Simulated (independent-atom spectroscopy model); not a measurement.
Microprobe k-ratios of HfSiPt

Material: HfSiPt, density 13.978 g/cm³ (from a cell in the Crystallography Open Database). Simulated microprobe data: single-scattering Monte Carlo (8000 tracks, Dirac elastic cross sections, Joy-Luo stopping), k-ratios against notional pure-element standards, absorption on the way out, no fluorescence or Coster-Kronig feeding. H to Be give no line.

Input settings:

```yaml
task: "epma"
elements: ["Hf", "Si", "Pt"]
counts: [1, 1, 1]
density: 13.978   # g/cm^3
beam_energy: 15.0   # keV
take_off_angle: 40   # deg
```

Beam 15 keV at normal incidence, take-off angle 40°.

```tsv
line	mass share (%)	k-ratio	k / mass fraction	escaping fraction	mean depth (nm)
Hf Lα	44.4	0.433	0.97	0.97	82
Si Kα	7.0	0.0587	0.84	0.56	130
Pt Mα	48.6	0.356	0.73	0.59	130
```

Run: 0.56 s of CPU time on 1 thread of Intel(R) Xeon(R) Processor @ 2.60GHz (shared host), peak memory 0.87 GiB. The time includes the standards where they had not yet been cached.
